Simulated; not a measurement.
# K₂PbS₂O₈: field gradients at two levels of theory

Cell: a Materials Project structure (computed, not necessarily an observed phase), taken as it stands.

Space group R-3m:H (No. 166); a = 5.5934, c = 21.2514 Å, γ = 120.00°.

| site | Wyckoff | site symmetry | x | y | z |
| --- | --- | --- | --- | --- | --- |
| K | 6c | 3m | 0.0000 | 0.0000 | 0.7963 |
| Pb | 3a | -3m | 0.0000 | 0.0000 | 0.0000 |
| S | 6c | 3m | 0.0000 | 0.0000 | 0.5991 |
| O6 | 18h | .m | 0.1458 | 0.2917 | 0.5749 |
| O11 | 6c | 3m | 0.0000 | 0.0000 | 0.3313 |

One atom of each set is listed; the run and its k-mesh use a cell of 13 atoms with edges of 7.79, 7.79, 7.79 Å.

First run. Level of theory: DFT, PBE, plane waves and PAW, scalar-relativistic, 420 eV cutoff, Γ-centred 5×5×5 k-points, Fermi–Dirac smearing 0.02 eV.

```tsv
site	V_zz (10²¹ V/m²)	η
K	-0.22	0.00
Pb	-15.29	0.00
S	-0.80	0.00
O6	13.35	0.10
O11	13.05	0.00
```

Second run. The same atoms and settings, except that the functional is r2SCAN and the cutoff is 500 eV.

**Question.** What does the second run give?

**Answer.** 

```csv
site,V_zz,η,change of V_zz
K,-0.23,0.00,-0.01
Pb,-14.43,0.00,+0.86
S,-0.82,0.00,-0.02
O6,13.85,0.09,+0.50
O11,13.46,0.00,+0.41
```

The largest change of V_zz is on Pb, from -15.29 to -14.43. In per cent, |V_zz| changes by -6 on Pb, +3 on S, +3 to +4 on O (all sites that start above 0.5).

Spin–orbit coupling is left out, which by the program's warning shifts gradients at and beside heavy atoms such as Pb by some per cent, and by up to a factor of two.
For the second run: The largest force is 0.5 eV/Å, so the atoms aren't at the calculated equilibrium and relaxing them would move these values.

Of two timed runs behind this (inputs of 13 atoms), the shorter needed 24 s of wall time and the longer 54 s, on one thread of Arm Neoverse V1. Launch command: `dft run input.yaml --threads 1 --pin off --max-ram 2560MiB --backend cpu --events-out ev --progress --plain --runs-dir out`. The hosts were shared with other jobs. The program was a development build.
